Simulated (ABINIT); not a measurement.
# BaSi2 (P-3m1) in ABINIT: further runs, part 2 of 2

ABINIT 10.8.3 (patched build).

## (4) Band structure, LDA

Input file run.abi:

```
ndtset 2

pp_dirpath "./"
pseudos "Ba.LDA_PW-JTH.xml, Si.LDA_PW-JTH.xml"

acell 4.0620253061 4.0620253061 5.40910811 Angstrom
rprim
     1.0000000000     0.0000000000     0.0000000000
    -0.5000000000     0.8660254038     0.0000000000
     0.0000000000     0.0000000000     1.0000000000
ntypat 2
znucl 56 14
natom 3
typat 1 2 2
xcart
     0.0000000000     0.0000000000     0.0000000000
    -0.0000000002     2.3452114041     2.3570953978
     2.0310126532     1.1726057018     3.0520127122 Angstrom

ecut 408.170794 eV
pawecutdg 30.0

ixc 7

occopt 3
tsmear 0.05 eV

nstep 100

iomode 3
prtwf 0
prteig 0
prtebands 0
prtden1 1

kptopt1 1
ngkpt1 8 8 5
nshiftk1 1
shiftk1 0.0 0.0 0.0
nband1 13
tolvrs1 1.0e-9

iscf2 -2
getden2 1
nband2 19
nbdbuf2 4
tolwfr2 1.0e-11
kptopt2 -7
ndivsm2 6
prteig2 1
prtvol2 -3
kptbounds2
     0.0000000000     0.0000000000     0.0000000000
     0.5000000000     0.0000000000     0.0000000000
     0.3333333333     0.3333333333     0.0000000000
     0.0000000000     0.0000000000     0.0000000000
     0.0000000000     0.0000000000     0.5000000000
     0.5000000000     0.0000000000     0.5000000000
     0.3333333333     0.3333333333     0.5000000000
     0.0000000000     0.0000000000     0.5000000000
```

Potentials or basis: JTH PAW LDA v2.0.

Command:

```sh
abinit run.abi > log 2>&1
```

run.abo:

```text
.Version 10.8.3 of ABINIT
 DATASET    1 : space group P-3 m 1 (#164); Bravais hP (primitive hexag.)
================================================================================
 Values of the parameters that define the memory need for DATASET  1.
     intxc =       0    ionmov =       0      iscf =      17    lmnmax =      18
     lnmax =       6     mgfft =      36  mpssoang =       3    mqgrid =    3001
     natom =       3  nloc_mem =       2    nspden =       1   nspinor =       1
    nsppol =       1      nsym =      12    n1xccc =       1    ntypat =       2
    occopt =       3   xclevel =       1
       mpw =        1476          nfft =       32400          nkpt =          40
 PAW method is used; the additional fine FFT grid is defined by:
   mgfftf=        54    nfftf =     86400
================================================================================
================================================================================

 DATASET    2 : space group P-3 m 1 (#164); Bravais hP (primitive hexag.)
================================================================================
 Values of the parameters that define the memory need for DATASET  2.
     intxc =       0    ionmov =       0      iscf =      -2    lmnmax =      18
     lnmax =       6     mgfft =      36  mpssoang =       3    mqgrid =    3001
     natom =       3  nloc_mem =       2    nspden =       1   nspinor =       1
    nsppol =       1      nsym =      12    n1xccc =       1    ntypat =       2
    occopt =       3   xclevel =       1
       mpw =        1476          nfft =       32400          nkpt =          64
 PAW method is used; the additional fine FFT grid is defined by:
   mgfftf=        54    nfftf =     86400
================================================================================
================================================================================

--------------------------------------------------------------------------------
------------- Echo of variables that govern the present computation ------------
--------------------------------------------------------------------------------
 -outvars: echo values of preprocessed input variables --------
            acell      7.6761153450E+00  7.6761153450E+00  1.0221732913E+01 Bohr
              amu      1.37327000E+02  2.80855000E+01
             ecut      1.50000000E+01 Hartree
           getden1          0
           getden2          1
[... 868 lines left out ...]
   0.13235    0.18665    0.25520    0.25520    0.29664    0.29664    0.30122    0.32542
   0.32542    0.38611    0.42153
 kpt#   2, nband= 19, wtk=  1.00000, kpt=  0.0500  0.0000  0.0000 (reduced coord)
  -0.84949   -0.31356   -0.29138   -0.29041   -0.22122    0.06448    0.10735    0.11313
   0.13437    0.19530    0.25011    0.25659    0.29463    0.29985    0.30215    0.32314
   0.32472    0.38331    0.42599
 kpt#   3, nband= 19, wtk=  1.00000, kpt=  0.1000  0.0000  0.0000 (reduced coord)
  -0.84925   -0.31297   -0.29464   -0.29099   -0.21733    0.05491    0.09500    0.10968
   0.14006    0.20993    0.24434    0.26057    0.28852    0.29471    0.30856    0.31840
   0.32998    0.38519    0.43799
 kpt#   4, nband= 19, wtk=  1.00000, kpt=  0.1500  0.0000  0.0000 (reduced coord)
  -0.84887   -0.31204   -0.29938   -0.29188   -0.21125    0.03772    0.08589    0.10471
   0.14823    0.20989    0.25629    0.26604    0.27792    0.28187    0.31102    0.32555
   0.34166    0.39445    0.45505
 kpt#   5, nband= 19, wtk=  1.00000, kpt=  0.2000  0.0000  0.0000 (reduced coord)
[... 225 lines left out ...]
   0.19160    0.21092    0.23004    0.24344    0.25917    0.28451    0.29967    0.40078
   0.41982    0.42852    0.44726
 kpt#  62, nband= 19, wtk=  1.00000, kpt=  0.0556  0.0556  0.5000 (reduced coord)
  -0.84918   -0.32664   -0.29343   -0.29073   -0.18744    0.00938    0.08882    0.11216
   0.20213    0.20448    0.22314    0.23570    0.24415    0.26991    0.28639    0.41188
   0.41606    0.43290    0.46051
 kpt#  63, nband= 19, wtk=  1.00000, kpt=  0.0278  0.0278  0.5000 (reduced coord)
  -0.84940   -0.32778   -0.29089   -0.29018   -0.18865    0.00600    0.11096    0.11959
   0.19460    0.20971    0.21696    0.21924    0.24900    0.26301    0.27175    0.40354
   0.42796    0.43829    0.47204
 kpt#  64, nband= 19, wtk=  1.00000, kpt=  0.0000  0.0000  0.5000 (reduced coord)
  -0.84948   -0.32817   -0.29000   -0.29000   -0.18904    0.00475    0.12229    0.12229
   0.18593    0.21251    0.21251    0.21734    0.25619    0.26092    0.26092    0.39893
   0.43966    0.43966    0.46012

== END DATASET(S) ==============================================================
================================================================================

 -outvars: echo values of variables after computation  --------
            acell      7.6761153450E+00  7.6761153450E+00  1.0221732913E+01 Bohr
           etotal1    -3.4065159582E+01
            fcart1     9.3541940669E-29  1.6201939387E-28 -0.0000000000E+00
                      -4.6770970335E-29 -3.2403878775E-28 -1.0307494462E-03
                      -4.6770970335E-29  1.6201939387E-28  1.0307494462E-03
            rprim      1.0000000000E+00  0.0000000000E+00  0.0000000000E+00
                      -5.0000000000E-01  8.6602540380E-01  0.0000000000E+00
                       0.0000000000E+00  0.0000000000E+00  1.0000000000E+00
           strten1     1.0204044323E-04  1.0204044306E-04  1.2949070558E-04
                       0.0000000000E+00  0.0000000000E+00  0.0000000000E+00
           xangst      0.0000000000E+00  0.0000000000E+00  0.0000000000E+00
                       8.1505359177E-17  2.3452114040E+00  2.3570953978E+00
                       2.0310126530E+00  1.1726057020E+00  3.0520127122E+00
             xred      0.0000000000E+00  0.0000000000E+00  0.0000000000E+00
                       3.3333333333E-01  6.6666666667E-01  4.3576415000E-01
                       6.6666666667E-01  3.3333333333E-01  5.6423585000E-01
 Calculation completed.
```

What came out:

```yaml
Free_energy: -926.9602 eV
Pressure: -3.3 GPa
Largest_force: 0.053 eV/Å
Band_gap_on_the_k_mesh: none (metal or under the smearing width)
Valence_electrons_inside_the_program's_atomic_spheres: Ba 6.50; Si 1.50
```

Forces on the atoms (eV/Å):
```
Ba   0.000  0.000  0.000
Si   0.000  0.000 -0.053
Si   0.000  0.000  0.053
```

Levels at the corners of the path, in eV from the Fermi level:
```csv
point,band 7,band 8,band 9,band 10,band 11,band 12
Γ,-1.72,-1.72,-1.23,0.25,2.11,2.11
M,-3.13,-2.72,-0.75,-0.07,1.09,2.10
K,-4.76,-2.10,-2.10,1.99,1.99,3.52
Γ,-1.72,-1.72,-1.23,0.25,2.11,2.11
A,-1.51,-1.51,0.23,0.95,0.95,1.08
L,-3.08,-2.10,-1.75,0.54,2.07,2.24
H,-4.03,-1.39,-1.39,1.74,2.95,2.95
A,-1.51,-1.51,0.23,0.95,0.95,1.08
```

Caveat: this set's barium file shifts pressures by 1.5 GPa and gaps by 0.1 eV against other sets; spin-orbit coupling is left out, which moves the levels of the heavy elements.

## (5) The runs side by side

| task | level | potentials or basis | cutoff (eV) | fine-grid cutoff | gap on the mesh (eV) | pressure (GPa) | largest force (eV/Å) |
| --- | --- | --- | --- | --- | --- | --- | --- |
| equation of state | LDA | JTH PAW LDA v2.0 | 272 | 544.228 eV | - | - | - |
| band structure | PBE | JTH PAW PBE v2.0 | 408 | 816.342 eV | none | 0.0 | 0.05 |
| band structure | LDA | JTH PAW LDA v2.0 | 408 | 816.342 eV | none | -3.3 | 0.05 |

Alike in all rows: no spin polarisation; cell as given; k mesh 8 × 8 × 5; smearing fermi-dirac 0.05 eV.

Caveats: this set's barium file shifts pressures by 1.5 GPa and gaps by 0.1 eV against other sets; spin-orbit coupling is left out, which moves the levels of the heavy elements (some runs); pressures at fixed basis lie under the slope of the energies (some runs).

Total energies depend on the potentials used, so only differences within one code and one set of settings carry meaning.
